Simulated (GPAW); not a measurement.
# TiS2 (P-3m1) in GPAW: a series of runs, part 3 of 3

GPAW 26.7.0. The steps go on from the part before.

**4. Relaxation of cell and atoms, revPBE+D4**

run.py reads:

```python
from ase.calculators.mixing import SumCalculator
from ase.filters import FrechetCellFilter
from ase.io import read, write
from ase.optimize import FIRE
from dftd4.ase import DFTD4
from gpaw import GPAW, PW

atoms = read('TiS2.xyz')

calc = GPAW(mode=PW(600),
            xc='revPBE',
            kpts={'size': (9, 9, 5), 'gamma': True},
            occupations={'name': 'fermi-dirac', 'width': 0.05},
            nbands=24,
            convergence={'density': 1e-05, 'forces': 0.0001},
            maxiter=150,
            txt='gpaw.txt')
atoms.calc = SumCalculator([calc, DFTD4(method='revpbe')])
opt = FIRE(FrechetCellFilter(atoms), trajectory='relax.traj', logfile='-')
done = opt.run(fmax=0.02, steps=100)
calc.write('gs.gpw')
write('result.traj', atoms)
print('Converged:', done)
print('Cell:', atoms.cell.cellpar().round(4))
print('Volume:', round(atoms.get_volume(), 4))
print(atoms.get_scaled_positions().round(5))
```

TiS2.xyz reads:

```xyz
3
Lattice="3.4120000000 0.0000000000 0.0000000000 -1.7060000000 2.9548786777 0.0000000000 0.0000000000 0.0000000000 5.6950000000" Properties=species:S:1:pos:R:3 pbc="T T T"
Ti     0.0000000000      0.0000000000      0.0000000000
S      1.7060000002      0.9849595591      4.2712500000
S     -0.0000000002      1.9699191186      1.4237500000
```

Potentials or basis: the program's PAW data sets (release 1.2.1) made for this functional, pw.

On the command line:

```sh
$ OMP_NUM_THREADS=1 python run.py
```

gpaw.txt:

```text
__  _  _
 | _ |_)|_||  |
 |__||  | ||/\| - 26.7.0

Input parameters:
  mode=PW(ecut=600.0),
  convergence={'density': 1e-05, 'forces': 0.0001},
  kpts=MonkhorstPack(size=(9, 9, 5), gamma=True),
  maxiter=150,
  nbands=24,
  occupations=Occupations(name='fermi-dirac', width=0.05),
  xc=XC(name='revPBE')

Diagonalizing LCAO Hamiltonian
Converting LCAO to pw mode

            S

         S

       Ti

Atoms  # Å, Bohr magnetons
|   | symbol |         x |        y |        z |    initial magnetic moments |
|---|--------|-----------|----------|----------|-----------------------------|
| 0 |     Ti |  0.000000 | 0.000000 | 0.000000 | ( 0.0000,  0.0000,  0.0000) |
| 1 |      S |  1.706000 | 0.984960 | 4.271250 | ( 0.0000,  0.0000,  0.0000) |
| 2 |      S | -0.000000 | 1.969919 | 1.423750 | ( 0.0000,  0.0000,  0.0000) |

Unit cell  # Å
| periodic |         x |        y |        z |  lengths |     angles |
|----------|-----------|----------|----------|----------|------------|
|      yes |  3.412000 | 0.000000 | 0.000000 | 3.412000 |  90.000000 |
|      yes | -1.706000 | 2.954879 | 0.000000 | 3.412000 |  90.000000 |
|      yes |  0.000000 | 0.000000 | 5.695000 | 5.695000 | 120.000000 |

Number of symmetries: 12
Symmetry operations  # r_c * U_cc + t_c -> r_c
|    | kind |            matrix            |
|----|------|------------------------------|
|  0 |  σ   |  1, 1, 0,  0,-1, 0,  0, 0, 1 |
|  1 |  S6  |  1, 1, 0, -1, 0, 0,  0, 0,-1 |
|  2 |  E   |  1, 0, 0,  0, 1, 0,  0, 0, 1 |
|  3 |  C2  |  1, 0, 0, -1,-1, 0,  0, 0,-1 |
|  4 |  C2  |  0, 1, 0,  1, 0, 0,  0, 0,-1 |
|  5 |  C3  |  0, 1, 0, -1,-1, 0,  0, 0, 1 |
|  6 |  S6  |  0,-1, 0,  1, 1, 0,  0, 0,-1 |
|  7 |  σ   |  0,-1, 0, -1, 0, 0,  0, 0, 1 |
|  8 |  σ   | -1, 0, 0,  1, 1, 0,  0, 0, 1 |
|  9 |  i   | -1, 0, 0,  0,-1, 0,  0, 0,-1 |
| 10 |  C3  | -1,-1, 0,  1, 0, 0,  0, 0, 1 |
| 11 |  C2  | -1,-1, 0,  0, 1, 0,  0, 0,-1 |

BZ-sampling:
  Number of BZ points: 405
  Number of IBZ points: 50

  Monkhorst-Pack size: [9, 9, 5]
  Monkhorst-Pack shift: [0, 0, 0]

K-points  # in reciprocal-cell coordinates
|     |                                coordinates |     weight |
|-----|--------------------------------------------|------------|
|   0 | (  0.00000000,   0.00000000,   0.00000000) | 0.00246914 |
|   1 | (  0.00000000,   0.00000000,   0.20000000) | 0.00493827 |
|   2 | (  0.00000000,   0.00000000,   0.40000000) | 0.00493827 |
|   3 | (  0.11111111,   0.00000000,  -0.40000000) | 0.01481481 |
|   4 | (  0.11111111,   0.00000000,  -0.20000000) | 0.01481481 |
|   5 | (  0.11111111,   0.00000000,   0.00000000) | 0.01481481 |
|   6 | (  0.11111111,   0.00000000,   0.20000000) | 0.01481481 |
|   7 | (  0.11111111,   0.00000000,   0.40000000) | 0.01481481 |
|   8 | (  0.22222222,  -0.11111111,   0.00000000) | 0.01481481 |
|   9 | (  0.22222222,  -0.11111111,   0.20000000) | 0.02962963 |
| ... |                                            |            |
|  49 | (  0.44444444,   0.44444444,   0.40000000) | 0.02962963 |
[... 169 lines left out ...]
No gap
No difference between direct/indirect transitions

Stress tensor  # eV/Ang^3
|         x |         y |         z |
|-----------|-----------|-----------|
| -0.013200 |  0.000000 |  0.000000 |
|  0.000000 | -0.013200 | -0.000000 |
|  0.000000 | -0.000000 | -0.019214 |

Forces  # eV/Ang
|       x |        y |        z |
|---------|----------|----------|
| 0.00000 | -0.00000 |  0.00000 |  # Ti   0
| 0.00000 | -0.00000 |  0.04510 |  # S    1
| 0.00000 |  0.00000 | -0.04510 |  # S    2

Diagonalizing LCAO Hamiltonian
Converting LCAO to pw mode

            S

         S

       Ti

Atoms  # Å, Bohr magnetons
|   | symbol |         x |         y |        z |    initial magnetic moments |
|---|--------|-----------|-----------|----------|-----------------------------|
| 0 |     Ti | -0.000000 | -0.000000 | 0.000000 | ( 0.0000,  0.0000,  0.0000) |
| 1 |      S |  1.703906 |  0.983751 | 4.267618 | ( 0.0000,  0.0000,  0.0000) |
| 2 |      S | -0.000000 |  1.967501 | 1.421545 | ( 0.0000,  0.0000,  0.0000) |

Unit cell  # Å
| periodic |         x |         y |         z |  lengths |     angles |
|----------|-----------|-----------|-----------|----------|------------|
|      yes |  3.407812 | -0.000000 |  0.000000 | 3.407812 |  90.000000 |
|      yes | -1.703906 |  2.951252 | -0.000000 | 3.407812 |  90.000000 |
|      yes |  0.000000 | -0.000000 |  5.689163 | 5.689163 | 120.000000 |
[... 1809 lines left out ...]
SCF iterations
|iter     | |      energy | eigst |  dens |force |
|---------|-|-------------|-------|-------|------|
|iter:   1| |  -18.002241 | -1.02 |       |      |
|iter:   2| |  -17.844789 | -3.32 | -1.34 |      |
|iter:   3| |  -17.695215 | -2.50 | -1.49 |      |
|iter:   4| |  -17.678651 | -3.11 | -1.90 |      |
|iter:   5| |  -17.673662 | -3.36 | -2.28 |      |
|iter:   6| |  -17.673647c| -5.24 | -2.85 |      |
|iter:   7| |  -17.673651c| -5.75 | -3.09 |      |
|iter:   8| |  -17.673655c| -6.88 | -3.69 |      |
|iter:   9| |  -17.673655c| -7.44c| -4.44 |      |
|iter:  10| |  -17.673655c| -7.95c| -5.08c|      |
|iter:  11| |  -17.673655c| -8.69c| -5.86c|-3.85 |
|iter:  12| |  -17.673655c| -9.20c| -6.41c|-4.46c|

Converged in 12 steps
Energy contributions relative to reference atoms: (reference = -44948.244519)

Energy contributions:
  Kinetic:          24.225821
  Coulomb:         -25.794615
  Zero:              0.273499
  External:          0.000000
  Xc:              -16.375638
  Entropy:          -0.005444
  Spinorbit:         0.000000
  ----------------------------
  Free energy:     -17.676377
  Extrapolated:    -17.673655

dipole moment: (-5.344329, -9.256681, -17.908576)  # |e|*Ang
[... 2320 lines left out ...]
convergence criteria:
- Maximum integral of absolute [dens]ity change: 1e-05 electrons / valence electron
- Maximum change in the atomic [forces] across last 2 cycles: 0.0001 eV/Ang OR
Maximum error relative to the maximum force is below inf
- Maximum [total energy] change in last 3 cyles: 0.0005 eV / valence electron
- Maximum integral of absolute [eigenst]ate change: 4e-08 eV^2 / valence electron
maximum number of iterations: 150

SCF iterations
|iter     | |      energy | eigst |  dens |force |
|---------|-|-------------|-------|-------|------|
|iter:   1| |  -17.660925 | -2.76 |       |      |
|iter:   2| |  -17.660713 | -5.05 | -2.71 |      |
|iter:   3| |  -17.660492c| -5.28 | -2.82 |      |
|iter:   4| |  -17.660451c| -5.60 | -3.05 |      |
|iter:   5| |  -17.660444c| -6.61 | -3.43 |      |
|iter:   6| |  -17.660444c| -7.25 | -3.83 |      |
|iter:   7| |  -17.660444c| -8.24c| -4.40 |      |
|iter:   8| |  -17.660444c| -8.67c| -5.04c|      |
|iter:   9| |  -17.660444c| -9.25c| -5.73c|-3.86 |
|iter:  10| |  -17.660444c|-10.00c| -6.59c|-4.64c|

Converged in 10 steps
Energy contributions relative to reference atoms: (reference = -44948.244519)

Energy contributions:
  Kinetic:          24.713077
  Coulomb:         -26.158798
  Zero:              0.271769
  External:          0.000000
  Xc:              -16.483745
  Entropy:          -0.005492
  Spinorbit:         0.000000
  ----------------------------
  Free energy:     -17.663191
  Extrapolated:    -17.660444

dipole moment: (-5.356736, -9.278141, -17.692200)  # |e|*Ang

Fermi level: 6.705
Eigenvalues  # (at kpt = [0.000, 0.000, 0.000])
| band index |      eig [eV] | occ [0-2] |
|------------|---------------|-----------|
|          0 |       -50.943 |     2.000 |
|          1 |       -27.139 |     2.000 |
|          2 |       -27.088 |     2.000 |
|          3 |       -27.088 |     2.000 |
|          4 |        -7.369 |     2.000 |
|          5 |        -5.487 |     2.000 |
[... 160 lines left out ...]
eigensolver:
  PPCG
  Converge bands: occupied
  niter=2

density mixing:
  MSR1-Mixer
  Pratt-step length: 0.05
  Maximum mixing coefficient: 0.75
  Old densities: 10
  SVD Regularization: 0.005
  Good broyden scale: 1.0
  Trust region scale: 1.0
  Backstep thre
[... cut ...]
] |
    |------|--------|-------------|----------|
    |   3s |  2.000 |     -62.686 |    1.270 |
    |   4s |  2.000 |      -4.427 |    1.270 |
    |   3p |  6.000 |     -38.877 |    1.058 |
    |   4p |  0.000 |      -1.455 |    1.058 |
    |   3d |  2.000 |      -4.209 |    1.058 |
    |    d |        |      23.002 |    1.058 |

    Using partial waves for Ti as LCAO basis

  S:
    name:    Sulfur
    Z:       16.0
    valence: 6
    core:    10
    charge:  0.0  # [|e|]
    compensation charges:
      type: gauss
      rc: 0.24  # [Å]
      lmax: 2
    cutoffs:
      filter: 1.77  # [Å]
      core: 1.66  # [Å]
    projectors
    | kind |    occ | energy [eV] | rcut [Å] |
    |------|--------|-------------|----------|
    |   3s |  2.000 |     -17.230 |    0.974 |
    |   3p |  4.000 |      -6.978 |    0.979 |
    |    s |        |       9.981 |    0.974 |
    |    p |        |      20.234 |    0.979 |
[... 1512 lines left out ...]
Stress tensor  # eV/Ang^3
|         x |         y |         z |
|-----------|-----------|-----------|
| -0.036652 |  0.000004 | -0.000003 |
|  0.000004 | -0.036646 |  0.000002 |
| -0.000003 |  0.000002 | -0.039042 |

Forces  # eV/Ang
|        x |        y |        z |
|----------|----------|----------|
|  0.00000 | -0.00000 |  0.00000 |  # Ti   0
| -0.00005 |  0.00003 | -0.04668 |  # S    1
|  0.00005 | -0.00003 |  0.04668 |  # S    2

# Writing to gs.gpw (mode='')
```

It took 28 min on 1 thread of Arm Neoverse V2, shared host; peak memory 1.3 GiB.

What came out:

```yaml
Free_energy: -19.4839 eV
Relaxed_volume: 17.87 Å³/atom
Relaxed_cell: a = 3.360 Å, b = 3.360 Å, c = 5.484 Å, α = 90.00°, β = 90.00°, γ = 120.00°
Space_group_after_relaxing_to_0.05_Å: P-3m1 (No. 164)
Energy_gained_by_relaxing: 7.9 meV/atom
Ionic_steps: 35
Pressure_after_relaxing: 0.0 GPa
Largest_force_after_relaxing: 0.011 eV/Å
Band_gap_on_the_k_mesh: none (metal or under the smearing width)
Dispersion_energy_per_atom: -0.611 eV
```

Forces on the atoms (eV/Å):
```
Ti   0.000  0.000  0.000
S    0.000  0.000 -0.011
S    0.000  0.000  0.011
```

Stress tensor (GPa, compression positive):
```
 0.09  0.00  0.00
 0.00  0.09  0.00
 0.00  0.00 -0.10
```

Step by step:
| step | energy change (eV) | largest force (eV/Å) | pressure (GPa) | volume (Å³) |
| --- | --- | --- | --- | --- |
| 1 | 0.0000 | 0.0746 | -2.91 | 57.42 |
| 2 | -0.0030 | 0.0270 | -2.54 | 57.22 |
| 3 | -0.0074 | 0.0578 | -1.86 | 56.85 |
| 4 | -0.0107 | 0.1579 | -1.00 | 56.35 |
| 5 | -0.0124 | 0.2383 | -0.18 | 55.82 |
| 6 | -0.0135 | 0.2661 | 0.38 | 55.32 |
| 7 | -0.0157 | 0.2301 | 0.56 | 54.91 |
| 8 | -0.0180 | 0.1381 | 0.38 | 54.60 |
| 9 | -0.0191 | 0.0001 | -0.09 | 54.34 |
| 10 | -0.0182 | 0.1236 | -0.51 | 54.07 |
| 11 | -0.0185 | 0.1135 | -0.45 | 54.06 |
| 12 | -0.0189 | 0.0942 | -0.35 | 54.04 |
| 13 | -0.0195 | 0.0672 | -0.22 | 54.01 |
| 14 | -0.0201 | 0.0348 | -0.06 | 53.98 |
| 15 | -0.0206 | 0.0006 | 0.10 | 53.94 |
| 16 | -0.0209 | 0.0313 | 0.24 | 53.92 |
| 17 | -0.0213 | 0.0566 | 0.33 | 53.91 |
| 18 | -0.0217 | 0.0736 | 0.36 | 53.91 |
| 19 | -0.0223 | 0.0783 | 0.30 | 53.94 |
| 20 | -0.0231 | 0.0683 | 0.14 | 53.98 |
| 21 | -0.0236 | 0.0433 | -0.10 | 54.04 |
| 22 | -0.0240 | 0.0102 | -0.37 | 54.08 |
| 23 | -0.0241 | 0.0140 | -0.55 | 54.07 |
| 24 | -0.0241 | 0.0115 | -0.53 | 54.06 |
| 25 | -0.0241 | 0.0066 | -0.49 | 54.04 |
| 26 | -0.0241 | 0.0002 | -0.43 | 54.02 |
| 27 | -0.0241 | 0.0086 | -0.35 | 53.98 |
| 28 | -0.0242 | 0.0176 | -0.27 | 53.94 |
| 29 | -0.0241 | 0.0262 | -0.19 | 53.90 |
| 30 | -0.0240 | 0.0333 | -0.10 | 53.85 |
| 31 | -0.0240 | 0.0384 | -0.03 | 53.80 |
| 32 | -0.0238 | 0.0396 | 0.03 | 53.75 |
| 33 | -0.0238 | 0.0358 | 0.06 | 53.70 |
| 34 | -0.0237 | 0.0263 | 0.06 | 53.65 |
| 35 | -0.0237 | 0.0112 | 0.02 | 53.61 |

Final structure:
```xyz
3
Lattice="3.3599 0.0000 0.0000 -1.6800 2.9097 0.0000 0.0000 0.0000 5.4838" Properties=species:S:1:pos:R:3 pbc="T T T"
Ti    0.0000    0.0000    0.0000
S     1.6799    0.9699    4.0544
S     0.0000    1.9398    1.4294
```

Caveat: the real-space grid changes only in steps as the cell moves; pairwise dispersion overbinds metals, which lowers pressure and volume.

**5. Relaxation of cell and atoms, BLYP+D3(BJ)**

run.py reads:

```python
from ase import Atoms
from ase.calculators.mixing import SumCalculator
from ase.filters import FrechetCellFilter
from ase.io import write
from ase.optimize import BFGS
from dftd3.ase import DFTD3
from gpaw import GPAW, PW, setup_paths

setup_paths.insert(0, '.')

atoms = Atoms(['Ti', 'S', 'S'],
              cell=[[3.412, 0.0, 0.0],
                    [-1.706, 2.9548786777, 0.0],
                    [0.0, 0.0, 5.695]],
              scaled_positions=[[0.0, 0.0, 0.0],
                                [0.6666666667, 0.3333333333, 0.75],
                                [0.3333333333, 0.6666666667, 0.25]],
              pbc=True)

calc = GPAW(mode=PW(600),
            xc='BLYP',
            kpts={'size': (9, 9, 5), 'gamma': True},
            occupations={'name': 'fermi-dirac', 'width': 0.05},
            nbands=24,
            convergence={'density': 1e-05, 'forces': 0.0001},
            eigensolver='davidson',
            maxiter=150,
            txt='gpaw.txt')
atoms.calc = SumCalculator([calc, DFTD3(method='blyp', damping='d3bj')])
opt = BFGS(FrechetCellFilter(atoms), trajectory='relax.traj', logfile='-')
done = opt.run(fmax=0.02, steps=40)
calc.write('gs.gpw')
write('result.traj', atoms)
print('Converged:', done)
print('Cell:', atoms.cell.cellpar().round(4))
print('Volume:', round(atoms.get_volume(), 4))
print(atoms.get_scaled_positions().round(5))
```

Potentials or basis: PAW data sets generated in the run's folder for this functional, pw.

On the command line:

```sh
$ gpaw-setup -f BLYP S Ti
$ OMP_NUM_THREADS=1 python run.py
```

It took 4 min on 1 thread of Arm Neoverse V2, shared host; peak memory 0.33 GiB.

It converged, with:

* Free energy: -19.3472 eV
* Relaxed volume: 17.79 Å³/atom
* Relaxed cell: a = 3.383 Å, b = 3.383 Å, c = 5.385 Å, α = 90.00°, β = 90.00°, γ = 120.00°
* Space group after relaxing (to 0.05 Å): P-3m1 (No. 164)
* Energy gained by relaxing: 12.7 meV/atom
* Ionic steps: 11
* Pressure after relaxing: -0.1 GPa
* Largest force after relaxing: 0.006 eV/Å
* Band gap on the k mesh: none (metal or under the smearing width)
* Dispersion energy per atom: -0.918 eV

Forces in eV/Å, atoms in the order of the input:
```
Ti   0.000  0.000  0.000
S    0.000  0.000  0.006
S    0.000  0.000 -0.006
```

The path:
| step | energy change (eV) | largest force (eV/Å) | pressure (GPa) | volume (Å³) |
| --- | --- | --- | --- | --- |
| 1 | 0.0000 | 0.0746 | -2.37 | 57.42 |
| 2 | -0.0030 | 0.1086 | -2.06 | 57.19 |
| 3 | -0.0161 | 0.3668 | 0.78 | 55.01 |
| 4 | -0.0194 | 0.3455 | 1.02 | 54.59 |
| 5 | -0.0297 | 0.0504 | 1.02 | 53.03 |
| 6 | -0.0321 | 0.0227 | 0.42 | 53.26 |
| 7 | -0.0343 | 0.0857 | -0.18 | 53.48 |
| 8 | -0.0363 | 0.1147 | -0.53 | 53.59 |
| 9 | -0.0386 | 0.1021 | -0.64 | 53.59 |
| 10 | -0.0382 | 0.0452 | -0.34 | 53.47 |
| 11 | -0.0382 | 0.0058 | -0.06 | 53.36 |

Final structure:
```cif
data_structure
_symmetry_space_group_name_H-M 'P 1'
_symmetry_Int_Tables_number 1
_cell_length_a 3.3827
_cell_length_b 3.3827
_cell_length_c 5.3846
_cell_angle_alpha 90.000
_cell_angle_beta 90.000
_cell_angle_gamma 120.000
_cell_volume 53.36
loop_
_atom_site_label
_atom_site_type_symbol
_atom_site_fract_x
_atom_site_fract_y
_atom_site_fract_z
_atom_site_occupancy
Ti1 Ti 0.00000 0.00000 0.00000 1
S1 S 0.66667 0.33333 0.73576 1
S2 S 0.33333 0.66667 0.26424 1
```

Levels at points of the mesh, in eV from the Fermi level:
| k point | band 9 | band 10 | band 11 | band 12 | band 13 | band 14 | band 15 | band 16 |
| --- | --- | --- | --- | --- | --- | --- | --- | --- |
| (0.00, 0.00, 0.00) | -2.89 | 0.04 | 0.04 | 0.31 | 0.46 | 0.46 | 0.87 | 3.24 |

Caveat: the real-space grid changes only in steps as the cell moves; pairwise dispersion overbinds metals, which lowers pressure and volume.

**6. The runs side by side**

```csv
level,potentials or basis,optimizer,fmax,max steps,eigensolver,gap on the mesh (eV),pressure (GPa),relaxed volume (Å³/atom),largest force (eV/Å)
PBE+D4,"GPAW PAW data sets (gpaw-data 1.2.1), pw",LBFGS,0.02 eV/Å,60,-,none,-0.1,18.37,0.01
PBEsol+D3(BJ),"PAW data sets generated in the run's folder for this functional, pw",LBFGS,0.05 eV/Å,60,-,none,-0.2,16.77,0.02
revPBE+D4,"the program's PAW data sets (release 1.2.1) made for this functional, pw",FIRE,0.02 eV/Å,100,-,none,0.0,17.87,0.01
BLYP+D3(BJ),"PAW data sets generated in the run's folder for this functional, pw",BFGS,0.02 eV/Å,40,davidson,none,-0.1,17.79,0.01
```

Alike in all rows: task relaxation of cell and atoms; no spin polarisation; cell relaxed; k mesh 9 × 9 × 5; cutoff (eV) 600; smearing fermi-dirac 0.05 eV.

Caveats: the real-space grid changes only in steps as the cell moves; pairwise dispersion overbinds metals, which lowers pressure and volume; the volume moved by -12 % from the deposited cell, more than functionals usually miss (some runs).

Total energies depend on the potentials used, so only differences within one code and one set of settings carry meaning.
